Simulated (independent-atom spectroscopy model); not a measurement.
**Data sheet for LuBi₂IO₄ from an independent-atom model**

Density 9.095 g/cm³ (from a cell in the Crystallography Open Database); formula mass 784 g/mol; mass fractions Lu 22.3 %, Bi 53.3 %, I 16.2 %, O 8.2 %.

**Photon attenuation.** Mixture-rule values, computed from tabulated elemental coefficients (Elam et al. 2002): photoabsorption, coherent and incoherent scattering.

```csv
hν (keV),μ/ρ (cm²/g),half-value layer (mm),photo (%),coherent (%),incoherent (%)
2.88,1765,0.000432,99.5,0.5,0.0
5,654.7,0.00116,98.9,1.1,0.0
8.048,205.7,0.00370,97.6,2.4,0.0
10,148.7,0.00513,97.2,2.8,0.0
80,3.525,0.216,89.9,7.1,3.0
140.5,1.827,0.417,89.2,5.2,5.6
151,1.529,0.498,88.0,5.5,6.5
200,0.7796,0.978,81.4,6.5,12.1
356,0.2374,3.21,59.2,7.3,33.5
623,0.1067,7.14,34.2,5.6,60.2
```

**Photoelectron survey.** Peak areas are calculated for a homogeneous solid (computed cross sections, dipole angular factors, TPP-2M paths, tabulated binding energies of the elements, no chemical shifts). The TPP-2M gap parameter is set to 0, which shortens the paths if the solid is an insulator. At this photon energy non-dipole terms are ignored and TPP-2M is extrapolated. Listed are full shells bound by more than 14 eV, with kinetic energy above 150 eV and area above 1 % of the strongest (a doublet is listed only if both partners pass the cuts on binding and kinetic energy, and then whole if its stronger partner passes 1 %); Auger lines and the 2s levels of N, O and F are left out, and shallow levels are bands in real solids.

Conditions: photon energy 5414.7 eV, 45° between source and analyser.

| binding energy (eV) | assignment | relative intensity |
| --- | --- | --- |
| 23.8 | Bi 5d5/2 | 3.9 |
| 26.7 | Lu 5p3/2 | 1.0 |
| 26.9 | Bi 5d3/2 | 2.9 |
| 33.6 | Lu 5p1/2 | 0.61 |
| 48.9 | I 4d5/2 | 1.1 |
| 50.6 | I 4d3/2 | 0.77 |
| 92.6 | Bi 5p3/2 | 5.1 |
| 119.0 | Bi 5p1/2 | 2.8 |
| 123.0 | I 4p | 4.1 |
| 157.0 | Bi 4f7/2 | 6.7 |
| 159.3 | Bi 5s | 2.4 |
| 162.3 | Bi 4f5/2 | 5.4 |
| 186.0 | I 4s | 1.6 |
| 196.3 | Lu 4d5/2 | 6.5 |
| 206.1 | Lu 4d3/2 | 4.7 |
| 359.2 | Lu 4p3/2 | 7.6 |
| 412.4 | Lu 4p1/2 | 4.2 |
| 440.1 | Bi 4d5/2 | 28.3 |
| 464.0 | Bi 4d3/2 | 20.8 |
| 506.8 | Lu 4s | 3.4 |
| 532.0 | O 1s | 4.6 |
| 619.3 | I 3d5/2 | 6.4 |
| 630.8 | I 3d3/2 | 4.5 |
| 678.8 | Bi 4p3/2 | 24.1 |
| 805.2 | Bi 4p1/2 | 12.2 |
| 875.0 | I 3p3/2 | 12.2 |
| 931.0 | I 3p1/2 | 6.8 |
| 939.0 | Bi 4s | 9.2 |
| 1072.0 | I 3s | 6.1 |
| 1589.0 | Lu 3d5/2 | 28.8 |
| 1639.0 | Lu 3d3/2 | 20.7 |
| 2024.0 | Lu 3p3/2 | 25.0 |
| 2264.0 | Lu 3p1/2 | 12.6 |
| 2491.0 | Lu 3s | 8.3 |
| 2580.0 | Bi 3d5/2 | 100.0 |
| 2688.0 | Bi 3d3/2 | 71.8 |
| 3177.0 | Bi 3p3/2 | 55.0 |
| 3696.0 | Bi 3p1/2 | 21.1 |
| 3999.0 | Bi 3s | 11.6 |
| 4557.0 | I 2p3/2 | 24.3 |
| 4852.0 | I 2p1/2 | 10.2 |
| 5188.0 | I 2s | 3.1 |

**X-ray fluorescence.** Simulated primary fluorescence of a thick homogeneous sample (Sherman equation, xraylib cascade cross sections); no secondary enhancement or detector response. Only a fixed set of main lines is modelled (Kα, Kβ; from Sc Lℓ, Lη, Lα, Lβ1-4,6,15, Lγ1-3; from Gd Mα and Mβ, which are rough), and Siegbahn partners within 80 eV are merged at their weighted mean. Lines under 1 keV or 0.3 % are left out.

Conditions: 22.163 keV photons, incidence 45°, take-off 45° from the surface.

```tsv
energy (keV)	assignment	relative intensity	depth (μm)
2.422	Bi Mα1,2	2.3	0.57
2.525	Bi Mβ	1.4	0.61
3.936	I Lα1,2	0.34	0.77
6.753	Lu Lℓ	0.38	2.1
7.650	Lu Lα1,2	11.1	2.7
8.607	Lu Lβ4	1.9	3.5
8.709	Lu Lβ1	9.3	3.6
8.847	Lu Lβ3	2.6	3.7
9.048	Lu Lβ2,15	2.7	3.8
9.419	Bi Lℓ	5.0	3.5
10.144	Lu Lγ1	1.9	4.0
10.490	Lu Lγ2,3	1.2	3.9
10.731	Bi Lα2	11.2	4.1
10.839	Bi Lα1	100.0	4.2
11.712	Bi Lη	1.9	4.6
12.480	Bi Lβ6	1.8	5.2
12.691	Bi Lβ4	8.0	5.3
12.976	Bi Lβ2,15	28.4	5.5
13.024	Bi Lβ1	85.1	5.5
13.211	Bi Lβ3	9.1	5.7
15.248	Bi Lγ1	17.1	5.4
15.582	Bi Lγ2	2.2	5.6
15.709	Bi Lγ3	2.6	5.7
```

The depth is the 1/e sampling depth of each line in this geometry.

**X-ray optical constants.** With n = 1 − δ + iβ, δ and β are computed by summing Henke factors over the formula unit; they are rough near edges. The attenuation length counts photoabsorption alone, and no critical angle is given where β exceeds 0.3 δ.

```
hν (eV)          δ          β  attenuation length (μm)  critical angle (°)
    107  4.948e-02  3.495e-02                   0.0264                   –
    277  5.655e-03  3.407e-03                    0.105                   –
    393  3.308e-03  2.541e-03                   0.0988                   –
  524.9  2.094e-03  1.649e-03                    0.114                   –
 1253.6  7.064e-04  2.613e-04                    0.301                   –
   2630  1.550e-04  6.171e-05                    0.608                   –
   3480  1.122e-04  3.284e-05                    0.863               0.858
12398.4  9.563e-06  7.337e-07                     10.8               0.251
17479.3  4.942e-06  4.601e-07                     12.3               0.180
```

The total electron density is 2.25 per Å³.
